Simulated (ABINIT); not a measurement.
Runs of ABINIT 10.8.3 (patched build) on MnSe. Symmetry: Fm-3m, No. 225, cubic system. Conventional cell: a = 5.469 Å, b = 5.469 Å, c = 5.469 Å, α = 90.00°, β = 90.00°, γ = 90.00°. Around Se (site symmetry m-3m) lie 6 Mn at 2.73 Å. Mn (site symmetry m-3m) is surrounded by 6 Se at 2.73 Å. The cell is a database's computed one.

```csv
task,level,potentials or basis,k mesh,cutoff (eV),fine-grid cutoff,mesh quality,gap on the mesh (eV),moment (μB)
band structure,LDA,JTH PAW LDA v2.0,8 × 8 × 8,463,925.187 eV,not flagged,none,4.65
single point,LDA,JTH PAW LDA v2.0,3 × 3 × 3,463,925.187 eV,coarse,none,(a)
single point,LDA,JTH PAW LDA v2.0,5 × 5 × 5,463,925.187 eV,coarse,none,(b)
single point,PBEsol,PseudoDojo NC SR PBEsol v0.4.1 standard,8 × 8 × 8,1306,-,not flagged,none,4.72
single point,LDA,JTH PAW LDA v2.0,6 × 6 × 6,463,925.187 eV,not flagged,none,4.53
```

Alike in all rows: spin collinear, ferromagnetic start; cell as given; smearing fermi-dirac 0.05 eV.

Q: Fill in the values left out.

A: (a) 4.44; (b) 4.54.

Caveats: some runs use coarse meshes; a cell with one magnetic atom can't hold antiferromagnetic order, which such compounds often take; semilocal functionals often make such compounds metallic where correlation or magnetic order opens a gap, which also shifts bond lengths.

A k mesh can miss the band edges, and the runs leave out spin-orbit coupling on Se.

A gap of «none» marks a metal or a gap under the smearing width.

Not every run made on this cell is shown here.

Wall times with 2 atoms in the input: LDA single point (3 runs), 8.2 to 25 s each on one thread of Arm Neoverse V1; PBEsol single point, 69 s on 4 MPI ranks of Arm Neoverse V2; LDA band structure, 2 min on one thread of Arm Neoverse V1. Launch command of the longest: `abinit run.abi > log 2>&1`. Each time covers all that its run computed. The hosts were shared with other jobs, which can slow a run.
